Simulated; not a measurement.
# NiO2: equation of state with LDA

The system is NiO2.

```
Ni O
1.0
     1.40213    0.80952    6.97429
    -1.40213    0.80952    6.97429
     0.00000   -1.61904    6.97429
Ni O
1 2
Direct
  0.00000 0.00000 0.00000
  0.37879 0.37879 0.37879
  0.62121 0.62121 0.62121
```

The cell comes from a database or a generator and needn't be the stable form of this composition.

```json
{
  "Program": "unnamed code",
  "Task": "equation of state",
  "Functional": "LDA",
  "Potentials or basis": "all-electron LAPW, scalar-relativistic",
  "Basis error allowed": "0.002 eV/atom",
  "k mesh": "11 × 11 × 11",
  "Occupations": "fermi-dirac, width 0.05 eV",
  "Spin": "collinear spin, ferromagnetic start",
  "Starting moments": "[1.0, 0.0, 0.0] μB"
}
```

The equilibrium volume is 14.91 Å³/atom (rough: see the caveat) and the bulk modulus at fixed shape and positions is 149 GPa (rough).

Energy against volume, from the lowest point:
```csv
volume (Å³/atom),energy (meV/atom)
14.882,0.00
15.199,2.45
15.516,10.49
15.832,23.51
16.149,40.95
16.466,62.31
16.782,87.15
```

All runs of the series together: 120 s on 4 threads of AMD EPYC 9R45 96-Core Processor (Zen 5), with other jobs on the host.

Caveat: the minimum lies near or beyond the end of the volumes run; the cell was scaled at fixed shape and fractional positions, which overstates the stiffness of a crystal with free parameters, most of all of layers and chains; the starting moments weren't kept.
